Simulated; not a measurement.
## Response of SiO₂ to small distortions

```
Si O
1.0
     4.18010    0.00000    0.00000
     0.00000    4.18010    0.00000
     0.00000    0.00000    2.66780
Si O
2 4
Direct
  0.00000 0.00000 0.00000
  0.50000 0.50000 0.50000
  0.30670 0.30670 0.00000
  0.19330 0.80670 0.50000
  0.69330 0.69330 0.00000
  0.80670 0.19330 0.50000
```

Atoms are numbered in the order listed.

The cell is COD entry 9001276, as deposited and not checked against the literature; nothing was relaxed.

Theory: DFT, PBEsol, all-electron LAPW, scalar-relativistic.

Settings: a Γ-centred 6×6×9 k mesh, Fermi–Dirac smearing of 0.03 eV, basis error target 1 meV/atom, no spin polarisation.

The unchanged cell is at 3.89 GPa.

Semilocal functionals give too small gaps.

x, y and z are the Cartesian axes of the cell as listed; fractional coordinates follow a strain, and an engineering shear is twice the off-diagonal strain component.

Q: One change gave: energy change +2 meV/atom; stress change (xx, yy, zz, yz, xz, xy) 0.11, 0.11, 0.10, 2.57, 2.57, 3.19 GPa, compression positive; change of the force on O3 (-0.026, -0.026, -0.070) eV/Å; gap on the k mesh 5.59 → 5.58 eV. Which change was it?
A. equal xy, yz and zx engineering shear strains of +2 %
B. equal xy, yz and zx engineering shear strains of -1 %
C. equal xy, yz and zx engineering shear strains of -3 %

A: B. For equal xy, yz and zx engineering shear strains of -3 %: energy change +19 meV/atom; stress change (xx, yy, zz, yz, xz, xy) 1.03, 1.03, 0.93, 7.93, 7.93, 9.78 GPa, compression positive; change of the force on O3 (-0.104, -0.104, -0.239) eV/Å; gap on the k mesh 5.59 → 5.51 eV. For equal xy, yz and zx engineering shear strains of +2 %: energy change +8 meV/atom; stress change (xx, yy, zz, yz, xz, xy) 0.45, 0.45, 0.37, -4.97, -4.97, -6.19 GPa, compression positive; change of the force on O3 (0.028, 0.028, 0.123) eV/Å; gap on the k mesh 5.59 → 5.55 eV.

Timing: 4 timed runs behind this (inputs of 6 atoms) took 45 to 79 s of wall time each, on 2 threads of Arm Neoverse N1 or Arm Neoverse V2. Launch command: `dft run input.yaml --threads 2 --pin off --max-ram 8192MiB --backend cpu --events-out ev --progress --plain --runs-dir out`. The hosts were shared with other jobs. The program was a development build.
